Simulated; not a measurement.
Input and output of a zone-centre phonon calculation by perturbation theory on LaNbO4 (I4_1/a) from a database structure (PBEsol). Cell and atoms come from a relaxation with PBEsol.

The input:
```yaml
crystal:
  lattice:
    - [-2.6849801639, 2.6849801639, 5.749829458]
    - [2.6849801639, -2.6849801639, 5.749829458]
    - [2.6849801639, 2.6849801639, -5.749829458]
  atoms:
    - { symbol: La, position: [0.0, 0.0, 0.0] }
    - { symbol: La, position: [0.75, 0.25, 0.5] }
    - { symbol: Nb, position: [0.5, 0.5, 0.0] }
    - { symbol: Nb, position: [0.25, 0.75, 0.5] }
    - { symbol: O, position: [0.656066905, 0.5769912713, 0.4072144617] }
    - { symbol: O, position: [0.3269912713, 0.4197768096, 0.4209243663] }
    - { symbol: O, position: [0.9988524434, 0.906066905, 0.5790756337] }
    - { symbol: O, position: [0.1697768096, 0.2488524434, 0.5927855383] }
    - { symbol: O, position: [0.5802231904, 0.0011475566, 0.9072144617] }
    - { symbol: O, position: [0.7511475566, 0.343933095, 0.9209243663] }
    - { symbol: O, position: [0.4230087287, 0.8302231904, 0.0790756337] }
    - { symbol: O, position: [0.093933095, 0.6730087287, 0.0927855383] }
kpoints:
  mp_grid: { grid: [6, 6, 6] }
hamiltonian:
  xc: pbesol
scf:
  occupations: { method: fixed }
phonons:
  method: dfpt
  dielectric: true
  qpoints: [[0, 0, 0]]
  rigid_motions: translations
```

Wall time 86 s on 1 × NVIDIA H100 80GB HBM3 with 2 threads of AMD EPYC 7R13 Processor (Zen 3), on a shared host, load about 4.6 per core; peak host memory 4.3 GiB.

Task: What will the output look like, and what does it show?

Result: The output, standing remarks left out:
```
Functional definition: PBEsol
Crystal: 12 atoms, lattice volume = 165.805 Å³
Basis set: ecut = 420 eV, 3219 PW (Γ)
Bands: 60, of which v1, the nominal top of the filled ones, is band 48 counted from 1 (47 counted from 0)
Symmetry: 8 space group operations
k-points: 112 of 216 (irreducible under 1 space group operation, time reversal used)
preconditioner: auto → Resta (q_TF=auto, 2.491 Å⁻¹)  ε∞=5.7  [insulator: Δε(μ)=3.962 eV  ℏωp=25.1 eV]
SCF 1 converged in 10 iterations: F = -25818.141998 eV  dr2 = 3.58e-12
Free energy (F): -25818.141998 eV
Fermi energy:    8.774964 eV
--- Phonons (Γ-DFPT): 7 representative perturbations + reference ---
  Γ frequencies (cm⁻¹): 0.00 0.00 0.00 78.91 121.08 121.08 122.74 122.74 147.95 162.58 162.58 169.90 180.89 180.89 195.93 215.78 244.93 292.49 292.49 298.80 311.44 311.44 320.28 379.84 379.84 380.81 409.34 475.78 633.27 639.76 639.76 655.95 655.95 686.85 787.38 791.70
  ε∞ (high-frequency dielectric tensor):
        4.840108     0.000000     0.000000
        0.000000     4.840108     0.000000
        0.000000     0.000000     4.622317
  ε⁰ (static dielectric tensor: ions relaxed, cell fixed):
       20.000453     0.000000     0.000000
        0.000000    20.000453     0.000000
        0.000000     0.000000    14.595508
  ε⁰ − ε∞ (ionic part):
       15.160345     0.000000     0.000000
        0.000000    15.160345     0.000000
        0.000000     0.000000     9.973192
  Born effective charges Z* (e; rows j = field, columns β = displacement):
    site 0:
         4.74353    0.26119    0.00000
        -0.26119    4.74353    0.00000
         0.00000    0.00000    4.49796
    site 1:
         4.74353    0.26119    0.00000
        -0.26119    4.74353    0.00000
         0.00000    0.00000    4.49796
    site 2:
         5.23476   -0.27646    0.00000
         0.27646    5.23476    0.00000
         0.00000    0.00000    4.90577
    site 3:
         5.23476   -0.27646    0.00000
         0.27646    5.23476    0.00000
         0.00000    0.00000    4.90577
    site 4:
        -2.19887   -0.95356    0.39595
        -0.96120   -2.79027    0.92407
         0.29275    0.97431   -2.35093
    site 5:
        -2.79027    0.96120   -0.92407
         0.95356   -2.19887    0.39595
        -0.97431    0.29275   -2.35093
    site 6:
        -2.79027    0.96120    0.92407
         0.95356   -2.19887   -0.39595
         0.97431   -0.29275   -2.35093
    site 7:
        -2.19887   -0.95356   -0.39595
        -0.96120   -2.79027   -0.92407
        -0.29275   -0.97431   -2.35093
    site 8:
        -2.19887   -0.95356   -0.39595
        -0.96120   -2.79027   -0.92407
        -0.29275   -0.97431   -2.35093
    site 9:
        -2.79027    0.96120    0.92407
         0.95356   -2.19887   -0.39595
         0.97431   -0.29275   -2.35093
    site 10:
        -2.79027    0.96120   -0.92407
         0.95356   -2.19887    0.39595
        -0.97431    0.29275   -2.35093
    site 11:
        -2.19887   -0.95356    0.39595
        -0.96120   -2.79027    0.92407
         0.29275    0.97431   -2.35093
  optical modes at Γ without the LO–TO term, one row a degenerate level:
      ω (cm⁻¹)  modes    IR ((D/Å)²/amu)
         78.91      1             0.0000
        121.08      2             0.0000
        122.74      2            15.5554
        147.95      1             1.4928
        162.58      2             0.0000
        169.90      1             0.0000
        180.89      2            22.6295
        195.93      1            17.7856
        215.78      1             0.0000
        244.93      1             0.0000
        292.49      2             0.0000
        298.80      1             0.0000
        311.44      2            23.7775
        320.28      1             0.0000
        379.84      2             0.0000
        380.81      1             0.0000
        409.34      1            16.2786
        475.78      1             0.0000
        633.27      1            58.8146
        639.76      2           158.7268
        655.95      2             0.0000
        686.85      1             0.0000
        787.38      1             0.0000
        791.70      1             0.0000
  optical modes at Γ + LO–TO along q̂ = [1.0000, 0.0000, 0.0000]:
      ω (cm⁻¹)  modes    IR ((D/Å)²/amu)
         78.91      1             0.0000
        121.08      2             0.0000
        122.74      1             7.7777
        141.00      1             0.3482
        147.95      1             1.4928
        162.58      2             0.0000
        169.90      1             0.0000
        180.89      1            11.3147
        195.93      1            17.7856
        215.78      1             0.0000
        224.85      1             2.9575
        244.93      1             0.0000
        292.49      2             0.0000
        298.80      1             0.0000
        311.44      1            11.8887
        320.28      1             0.0000
        350.79      1             6.8954
        379.84      2             0.0000
        380.81      1             0.0000
        409.34      1            16.2786
        475.78      1             0.0000
        633.27      1            58.8146
        639.76      1            79.3634
        655.95      2             0.0000
        686.85      1             0.0000
        787.38      1             0.0000
        791.70      1             0.0000
        808.61      1           100.1435
  optical modes at Γ + LO–TO along q̂ = [0.0000, 1.0000, 0.0000]: as above
  optical modes at Γ + LO–TO along q̂ = [0.0000, 0.0000, 1.0000]:
      ω (cm⁻¹)  modes    IR ((D/Å)²/amu)
         78.91      1             0.0000
        121.08      2             0.0000
        122.74      2            15.5554
        150.79      1             0.0599
        162.58      2             0.0000
        169.90      1             0.0000
        180.89      2            22.6295
        215.78      1             0.0000
        244.93      1             0.0000
        255.65      1             4.7255
        292.49      2             0.0000
        298.80      1             0.0000
        311.44      2            23.7775
        320.28      1             0.0000
        379.84      2             0.0000
        380.81      1             0.0000
        445.30      1             6.6511
        475.78      1             0.0000
        639.76      2           158.7268
        655.95      2             0.0000
        686.85      1             0.0000
        777.89      1            82.9352
        787.38      1             0.0000
        791.70      1             0.0000
```
The trailing digits, and the zero of the energies, depend on the potentials and thresholds.

The zone-centre optical frequencies run from 79 to 792 cm⁻¹, none imaginary (the rest of the zone wasn't tested). With the long-range field the highest mode reaches 809 cm⁻¹. The electronic dielectric tensor ε∞ is 4.84 along x and y, 4.62 along z. With the ions relaxed, ε⁰ is 20.0 along x and y, 14.6 along z. Born charges, averaged over directions: La +4.66, Nb +5.13, O -2.45 e. The program notes that the ground state's band table doesn't vouch for all the bands that the response reads.

Spin-unpolarised throughout; all numbers are computed.
